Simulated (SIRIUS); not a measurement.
# NbB2 (P1) in SIRIUS: single point with PBEsol

Aim: the single point of NbB2 with PBEsol.

Everything below comes from runs of SIRIUS 7.12.0. Logs are shortened: lines on timing, memory, paths and dates and some standing lists are left out, and cuts for length are marked. The log counts tension as positive stress, the text compression.

## 1. The cell of the first run

The typed cell holds 3 atoms: a = 3.086 Å, b = 3.086 Å, c = 3.306 Å, α = 90.00°, β = 90.00°, γ = 120.00°.

## 2. Single point, PBEsol (atoms moved at random)

File sirius.json:

```json
{
  "control": {
    "processing_unit": "cpu",
    "std_evp_solver_name": "lapack",
    "gen_evp_solver_name": "lapack",
    "verbosity": 2,
    "print_forces": true,
    "ortho_rf": true,
    "use_second_variation": true,
    "rmt_max": 3.0,
    "num_bands_to_print": 24,
    "save_wf": true
  },
  "parameters": {
    "electronic_structure_method": "full_potential_lapwlo",
    "xc_functionals": ["XC_GGA_X_PBE_SOL", "XC_GGA_C_PBE_SOL"],
    "core_relativity": "dirac",
    "valence_relativity": "iora",
    "num_fv_states": 27,
    "smearing": "fermi_dirac",
    "smearing_width": 0.0018374661,
    "pw_cutoff": 22,
    "gk_cutoff": 4.14,
    "lmax_apw": 11,
    "lmax_rho": 8,
    "lmax_pot": 8,
    "num_mag_dims": 0,
    "auto_rmt": 0,
    "ngridk": [10, 10, 8],
    "shiftk": [0, 0, 0],
    "num_dft_iter": 80,
    "energy_tol": 1e-07,
    "density_tol": 1e-05,
    "use_symmetry": true
  },
  "settings": {"tol_ne": 1e-10},
  "iterative_solver": {"type": "exact"},
  "mixer": {"type": "anderson", "beta": 0.5, "max_history": 8},
  "unit_cell": {
    "lattice_vectors": [[5.8316948206, 0.0, 0.0], [-2.9158474103, 5.0503958618, 0.0], [0.0, 0.0, 6.247434568]],
    "atom_types": ["B", "Nb"],
    "atom_files": {"B": "B.json", "Nb": "Nb.json"},
    "atoms": {
      "B": [[0.660358, 0.330092, 0.494811], [0.340396, 0.655526, 0.518055]],
      "Nb": [[-0.001893, -0.005831, 0.010435]]
    }
  }
}
```

File B.json:

```json
{
  "name": "boron",
  "symbol": "B",
  "number": 5,
  "mass": 10.811,
  "rmin": 1e-06,
  "rmt": 1.57,
  "nrmt": 800,
  "rinf": 17.81,
  "core": "",
  "valence": [
    {"basis": [{"enu": 0.33, "dme": 0, "n": 0, "auto": 0}, {"enu": 0.33, "dme": 1, "n": 0, "auto": 0}]},
    {"l": 0, "n": 1, "basis": [{"enu": 0.3759, "dme": 0, "n": 0, "auto": 0}]},
    {"l": 1, "n": 2, "basis": [{"enu": 0.43, "dme": 0, "n": 0, "auto": 0}]},
    {"l": 2, "n": 3, "basis": [{"enu": 0.43, "dme": 0, "n": 0, "auto": 0}]},
    {"l": 3, "n": 4, "basis": [{"enu": 0.43, "dme": 0, "n": 0, "auto": 0}]}
  ],
  "lo": [
    {
      "l": 0,
      "basis": [{"enu": 0.3759, "dme": 0, "n": 0, "auto": 0}, {"enu": 0.3759, "dme": 1, "n": 0, "auto": 0}]
    },
    {
      "l": 0,
      "basis": [{"enu": 0.3759, "dme": 1, "n": 0, "auto": 0}, {"enu": 0.3759, "dme": 2, "n": 0, "auto": 0}]
    },
    {
      "l": 0,
      "basis": [{"enu": -5.9964, "dme": 0, "n": 1, "auto": 1}, {"enu": -5.9964, "dme": 1, "n": 1, "auto": 1}]
    },
    {
      "l": 0,
      "basis": [{"enu": 0.3759, "dme": 0, "n": 0, "auto": 0}, {"enu": 5.2443, "dme": 0, "n": 0, "auto": 0}]
    },
    {"l": 1, "basis": [{"enu": 0.43, "dme": 0, "n": 0, "auto": 0}, {"enu": 0.43, "dme": 1, "n": 0, "auto": 0}]},
    {"l": 1, "basis": [{"enu": 0.43, "dme": 1, "n": 0, "auto": 0}, {"enu": 0.43, "dme": 2, "n": 0, "auto": 0}]},
    {"l": 1, "basis": [{"enu": 0.43, "dme": 0, "n": 0, "auto": 0}, {"enu": 6.0286, "dme": 0, "n": 0, "auto": 0}]},
    {"l": 2, "basis": [{"enu": 0.43, "dme": 0, "n": 0, "auto": 0}, {"enu": 0.43, "dme": 1, "n": 0, "auto": 0}]},
    {"l": 2, "basis": [{"enu": 0.43, "dme": 1, "n": 0, "auto": 0}, {"enu": 0.43, "dme": 2, "n": 0, "auto": 0}]},
    {"l": 2, "basis": [{"enu": 0.43, "dme": 0, "n": 0, "auto": 0}, {"enu": 6.7589, "dme": 0, "n": 0, "auto": 0}]},
    {"l": 3, "basis": [{"enu": 0.43, "dme": 0, "n": 0, "auto": 0}, {"enu": 0.43, "dme": 1, "n": 0, "auto": 0}]}
  ],
  "free_atom": [... radial grid and density of the free atom, the start of the SCF ...]
}
```

File Nb.json:

```json
{
  "name": "niobium",
  "symbol": "Nb",
  "number": 41,
  "mass": 92.90638,
  "rmin": 1e-06,
  "rmt": 2.29,
  "nrmt": 800,
  "rinf": 17.91,
  "core": "1s2s2p3s3p",
  "valence": [
    {"basis": [{"enu": 0.33, "dme": 0, "n": 0, "auto": 0}, {"enu": 0.33, "dme": 1, "n": 0, "auto": 0}]},
    {"l": 0, "n": 1, "basis": [{"enu": 0.43, "dme": 0, "n": 0, "auto": 0}]},
    {"l": 1, "n": 2, "basis": [{"enu": 0.43, "dme": 0, "n": 0, "auto": 0}]},
    {"l": 2, "n": 3, "basis": [{"enu": 0.43, "dme": 0, "n": 0, "auto": 0}]},
    {"l": 3, "n": 4, "basis": [{"enu": 0.43, "dme": 0, "n": 0, "auto": 0}]}
  ],
  "lo": [
    {"l": 0, "basis": [{"enu": 0.43, "dme": 0, "n": 0, "auto": 0}, {"enu": 0.43, "dme": 1, "n": 0, "auto": 0}]},
    {
      "l": 0,
      "basis": [{"enu": -1.5946, "dme": 0, "n": 4, "auto": 1}, {"enu": -1.5946, "dme": 1, "n": 4, "auto": 1}]
    },
    {
      "l": 0,
      "basis": [{"enu": -1.5946, "dme": 1, "n": 4, "auto": 1}, {"enu": 0.43, "dme": 0, "n": 0, "auto": 0}]
    },
    {"l": 0, "basis": [{"enu": 0.43, "dme": 0, "n": 0, "auto": 0}, {"enu": 3.481, "dme": 0, "n": 0, "auto": 0}]},
    {"l": 1, "basis": [{"enu": 0.43, "dme": 0, "n": 0, "auto": 0}, {"enu": 0.43, "dme": 1, "n": 0, "auto": 0}]},
    {
      "l": 1,
      "basis": [{"enu": -0.7222, "dme": 0, "n": 4, "auto": 1}, {"enu": -0.7222, "dme": 1, "n": 4, "auto": 1}]
    },
    {
      "l": 1,
      "basis": [{"enu": -0.7222, "dme": 1, "n": 4, "auto": 1}, {"enu": 0.43, "dme": 0, "n": 0, "auto": 0}]
    },
    {"l": 1, "basis": [{"enu": 0.43, "dme": 0, "n": 0, "auto": 0}, {"enu": 3.9387, "dme": 0, "n": 0, "auto": 0}]},
    {"l": 2, "basis": [{"enu": 0.43, "dme": 0, "n": 0, "auto": 0}, {"enu": 0.43, "dme": 1, "n": 0, "auto": 0}]},
    {"l": 2, "basis": [{"enu": 0.43, "dme": 1, "n": 0, "auto": 0}, {"enu": 0.43, "dme": 2, "n": 0, "auto": 0}]},
    {
      "l": 2,
      "basis": [{"enu": -6.6769, "dme": 0, "n": 3, "auto": 1}, {"enu": -6.6769, "dme": 1, "n": 3, "auto": 1}]
    },
    {"l": 2, "basis": [{"enu": 0.43, "dme": 0, "n": 0, "auto": 0}, {"enu": 3.4048, "dme": 0, "n": 0, "auto": 0}]},
    {"l": 3, "basis": [{"enu": 0.43, "dme": 0, "n": 0, "auto": 0}, {"enu": 0.43, "dme": 1, "n": 0, "auto": 0}]},
    {"l": 3, "basis": [{"enu": 0.43, "dme": 0, "n": 0, "auto": 0}, {"enu": 3.748, "dme": 0, "n": 0, "auto": 0}]}
  ],
  "free_atom": [... radial grid and density of the free atom, the start of the SCF ...]
}
```

File sirius_start.json:

```json
{
  "control": {
    "processing_unit": "cpu",
    "std_evp_solver_name": "lapack",
    "gen_evp_solver_name": "lapack",
    "verbosity": 1,
    "print_forces": false,
    "ortho_rf": true,
    "use_second_variation": true,
    "rmt_max": 3.0,
    "num_bands_to_print": 24,
    "save_wf": false
  },
  "parameters": {
    "electronic_structure_method": "full_potential_lapwlo",
    "xc_functionals": ["XC_LDA_X", "XC_LDA_C_PW"],
    "core_relativity": "dirac",
    "valence_relativity": "iora",
    "num_fv_states": 27,
    "smearing": "fermi_dirac",
    "smearing_width": 0.0055123983,
    "pw_cutoff": 22,
    "gk_cutoff": 3.31,
    "lmax_apw": 11,
    "lmax_rho": 8,
    "lmax_pot": 8,
    "num_mag_dims": 0,
    "auto_rmt": 0,
    "ngridk": [4, 4, 3],
    "shiftk": [0, 0, 0],
    "num_dft_iter": 30,
    "energy_tol": 0.01,
    "density_tol": 0.05,
    "use_symmetry": true
  },
  "settings": {"tol_ne": 1e-10},
  "iterative_solver": {"type": "exact"},
  "mixer": {"type": "anderson", "beta": 0.5, "max_history": 8},
  "unit_cell": {
    "lattice_vectors": [[5.8316948206, 0.0, 0.0], [-2.9158474103, 5.0503958618, 0.0], [0.0, 0.0, 6.247434568]],
    "atom_types": ["B", "Nb"],
    "atom_files": {"B": "B.json", "Nb": "Nb.json"},
    "atoms": {
      "B": [[0.660358, 0.330092, 0.494811], [0.340396, 0.655526, 0.518055]],
      "Nb": [[-0.001893, -0.005831, 0.010435]]
    }
  }
}
```

Potentials or basis: all-electron FP-LAPW, apw+lo standard.

Run with:

```
$ OMP_NUM_THREADS=1 sirius.scf --input=sirius_start.json --output=start.json
$ OMP_NUM_THREADS=1 sirius.scf --input=sirius.json --output=output.json --task=1
```

What it wrote:

```text
[info] SIRIUS version : 7.12.0
[info] number of MPI ranks           : 1
[info] MPI grid                      : 1 1
[info] maximum number of OMP threads : 1
[fft] FFT context for density and potential
[fft] =====================================
[fft]   plane wave cutoff                     : 22
[fft]   grid size                             : 45 45 48   total : 97200
[fft]   grid limits                           : -22 22   -22 22   -23 24
[fft]   number of G-vectors within the cutoff : 33109
[fft]   number of G-shells                    : 1683
[fft] FFT context for coarse grid
[fft] =====================================
[fft]   plane wave cutoff                     : 8.28
[fft]   grid size                             : 18 18 20   total : 6480
[fft]   grid limits                           : -8 9   -8 9   -9 10
[fft]   number of G-vectors within the cutoff : 1751
[fft]   number of G-shells                    : 120
[unit cell] lattice vectors
[unit cell]   a1 :       5.8316948206      0.0000000000      0.0000000000
[unit cell]   a2 :      -2.9158474103      5.0503958618      0.0000000000
[unit cell]   a3 :       0.0000000000      0.0000000000      6.2474345680
[unit cell] reciprocal lattice vectors
[unit cell]   b1 :       1.0774201155      0.6220487937     -0.0000000000
[unit cell]   b2 :       0.0000000000      1.2440975874      0.0000000000
[unit cell]   b3 :       0.0000000000     -0.0000000000      1.0057224672
[unit cell] unit cell volume :       184.00173814 [a.u.^3]
[unit cell] 1/sqrt(omega)    :         0.07372063
[unit cell] MT volume        :        82.72347528 (44.96%)
[unit cell] IT volume        :       101.27826286 (55.04%)
[unit cell] number of atom types : 2
[unit cell] type id : 0 symbol :  B mt_radius :   1.570000 num_atoms : 2
[unit cell] type id : 1 symbol : Nb mt_radius :   2.290000 num_atoms : 1
[unit cell] total number of atoms : 3
[unit cell] number of symmetry classes : 3
[unit cell] atom id  type id  class id             position                      vector_field
[unit cell] ------------------------------------------------------------------------------------------
[unit cell]      0        0        0      0.66036   0.33009   0.49481      0.00000   0.00000   0.00000
[unit cell]      1        0        1      0.34040   0.65553   0.51806      0.00000   0.00000   0.00000
[unit cell]      2        1        2     -0.00189  -0.00583   0.01043      0.00000   0.00000   0.00000
[unit cell] atom id         position (Cartesian, a.u.)
[unit cell] ---------------------------------------------
[... 730 lines left out ...]
[generate_core_charge_density] atom class : 0
[generate_core_charge_density] atom class : 1
[generate_core_charge_density] atom class : 2
[generate_core_charge_density]   n,l,k : 1 0 1  energy :        -689.83733530
[generate_core_charge_density]   n,l,k : 2 0 1  energy :         -95.95055861
[generate_core_charge_density]   n,l,k : 2 1 1  energy :         -88.02171718
[generate_core_charge_density]   n,l,k : 2 1 2  energy :         -84.50513532
[generate_core_charge_density]   n,l,k : 3 0 1  energy :         -15.47873418
[generate_core_charge_density]   n,l,k : 3 1 1  energy :         -12.49406842
[generate_core_charge_density]   n,l,k : 3 1 2  energy :         -11.92407169
[find] Total energy                   :   -3867.92722674 (Ha),   -7735.85445348 (Ry)
[find] iteration : 1, RMS (target) : 7.9454e-02 (1.0000e-05) , energy difference (target) : 2.6841e-05 (1.0000e-07)
[... 20 lines left out ...]
[find] valence_eval_sum               :     -92.54463781
[find] core_eval_sum                  :   -2189.10119073
[find] kinetic energy                 :    4000.55330171
[find] enuc                           :   -4684.41742163
[find] <rho|V^{XC}>                   :    -164.04069424
[find] <rho|E^{XC}>                   :    -124.98391913
[find] <mag|B^{XC}>                   :       0.00000000
[find] <rho|V^{H}>                    :   -6118.15843602
[find] smearing (-TS)                 :      -0.00031275
[find] SCF correction                 :       0.00003129
[find] Total energy                   :   -3867.92722577 (Ha),   -7735.85445154 (Ry)
[find] Free energy (E-TS)             :   -3867.92753852 (Ha),   -7735.85507703 (Ry)
[find] band gap (eV)                  :       0.00000000
[find] Efermi                         :       0.53193022
[find] iteration : 6, RMS (target) : 5.3365e-06 (1.0000e-05) , energy difference (target) : 9.5329e-08 (1.0000e-07)
[find] converged after 7 SCF iterations!
[find] Charges and magnetic moments
[find] --------------------------------------------------------------------------------
[find] atom      charge    core leakage
[find] --------------------------------------------------------------------------------
[find]    0    3.536604    0.000000e+00
[find]    1    3.536020    0.000000e+00
[find]    2   38.497752    1.669549e-07
[find] total core leakage    : 1.66954931e-07
[find] interstitial charge   : 5.429622
[find] total charge          : 50.999999
[find] Energy
[find] --------------------------------------------------------------------------------
[find] valence_eval_sum               :     -92.54463781
[find] core_eval_sum                  :   -2189.10119073
[find] kinetic energy                 :    4000.55330171
[find] enuc                           :   -4684.41742163
[find] <rho|V^{XC}>                   :    -164.04069424
[find] <rho|E^{XC}>                   :    -124.98391913
[find] <mag|B^{XC}>                   :       0.00000000
[find] <rho|V^{H}>                    :   -6118.15843602
[find] smearing (-TS)                 :      -0.00031275
[find] SCF correction                 :       0.00003129
[find] Total energy                   :   -3867.92722577 (Ha),   -7735.85445154 (Ry)
[find] Free energy (E-TS)             :   -3867.92753852 (Ha),   -7735.85507703 (Ry)
[find] band gap (eV)                  :       0.00000000
[find] Efermi                         :       0.53193022
[ground_state]
[ground_state] ==== total Forces in Ha/bohr =====
[ground_state] atom:    0, force:       0.0132682     -0.0058337      0.0108671
[ground_state] atom:    1, force:      -0.0152896      0.0066007     -0.0069246
[ground_state] atom:    2, force:       0.0020234     -0.0007679     -0.0039481
[ground_state] ==== contribution from density =====
[ground_state] atom:    0, force:       0.0190003     -0.0081699     -0.0045043
[ground_state] atom:    1, force:      -0.0200664      0.0085385      0.0094586
[ground_state] atom:    2, force:      -0.0101827      0.0039459      0.0113162
[ground_state] ==== contribution from Hartree potential =====
[ground_state] atom:    0, force:       0.0128427     -0.0056559      0.0102928
[ground_state] atom:    1, force:      -0.0147772      0.0063883     -0.0065256
[ground_state] atom:    2, force:       0.0121527     -0.0046469     -0.0180750
[ground_state] ==== contribution from IBS =====
[ground_state] atom:    0, force:      -0.0185748      0.0079921      0.0050786
[ground_state] atom:    1, force:       0.0195541     -0.0083261     -0.0098576
[ground_state] atom:    2, force:       0.0000534     -0.0000669      0.0028107
```

It took 7.7 min on 1 thread of Arm Neoverse V1, shared host; peak memory 1.8 GiB.

Results:

```
Free energy                                       : -105251.6702 eV
Largest force                                     : 0.932 eV/Å
Band gap on the k mesh                            : none (metal or under the smearing width)
All electrons inside the program's atomic spheres : Nb 38.50; B 3.54 (radii B 1.57, Nb 2.29 bohr)
```

Forces on the atoms (eV/Å):
```
Nb   0.104 -0.039 -0.203
B    0.682 -0.300  0.559
B   -0.786  0.339 -0.356
```

Levels at points of the mesh, in eV from the Fermi level:
| k point | band 12 | band 13 | band 14 | band 15 | band 16 | band 17 | band 18 | band 19 | band 20 | band 21 |
| --- | --- | --- | --- | --- | --- | --- | --- | --- | --- | --- |
| (0.00, 0.00, 0.00) | -14.34 | -4.55 | -4.37 | -4.14 | -3.14 | 1.23 | 1.33 | 3.01 | 3.42 | 3.85 |
| (0.50, 0.00, 0.00) | -10.48 | -9.84 | -5.40 | -4.53 | -4.31 | 0.35 | 1.93 | 2.66 | 3.28 | 6.02 |
| (0.00, 0.50, 0.00) | -10.52 | -9.83 | -5.36 | -4.53 | -4.26 | 0.34 | 1.85 | 2.66 | 3.27 | 6.03 |
| (0.50, 0.50, 0.00) | -10.76 | -9.70 | -5.15 | -4.46 | -4.10 | 0.29 | 1.40 | 2.63 | 3.21 | 6.13 |
| (0.00, 0.00, 0.50) | -11.96 | -8.66 | -2.31 | -2.00 | -1.59 | -1.58 | -1.18 | -1.13 | 0.64 | 4.29 |
| (0.50, 0.00, 0.50) | -11.46 | -8.05 | -6.31 | -5.80 | -3.48 | 2.20 | 3.03 | 3.53 | 5.00 | 5.21 |
| (0.00, 0.50, 0.50) | -11.44 | -8.10 | -6.30 | -5.83 | -3.44 | 2.19 | 3.03 | 3.54 | 5.02 | 5.23 |
| (0.50, 0.50, 0.50) | -11.29 | -8.39 | -6.25 | -6.01 | -3.24 | 2.14 | 3.03 | 3.71 | 5.13 | 5.34 |
